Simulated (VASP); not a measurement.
CrBr2, 3 atoms in the cell. It takes space group C2/m (No. 12, monoclinic). Conventional cell: a = 7.489 Å, b = 3.662 Å, c = 6.507 Å, α = 90.00°, β = 96.41°, γ = 90.00°. Br (site symmetry m) has 2 Cr at 2.55 Å as nearest neighbours. Cr (site symmetry 2/m) is surrounded by 4 Br at 2.55 Å. The cell is a database's computed one.

* Program: VASP 6.6.1
* Task: single point
* Functional: PBE
* Potentials or basis: VASP PAW PBE potentials, release 64 (Br, Cr_pv)
* Cutoff: 520 eV
* k mesh: 8 × 8 × 4
* Occupations: gaussian, width 0.015 eV
* Spin: collinear spin, ferromagnetic start
* Starting moments: [0.0, 0.0, 3.0] μB
* Further INCAR settings: ALGO = Fast; EDIFF = 1e-06

Potentials or basis: VASP PAW PBE potentials, release 64 (Br, Cr_pv).

Command:

```sh
$ cat potpaw_PBE.64/Br/POTCAR potpaw_PBE.64/Cr_pv/POTCAR > POTCAR
$ mpirun -np 1 vasp_std > vasp.out
```

Hardware: 1 thread of Intel(R) Xeon(R) 6975P-C (Granite Rapids), with other jobs on the host.

Task: Estimate the wall time of this run.

Result: Wall time 2.3 min on 1 thread of Intel(R) Xeon(R) 6975P-C (Granite Rapids) (shared host), peak memory 0.39 GiB. Counts: scf iterations 17, k points 78.
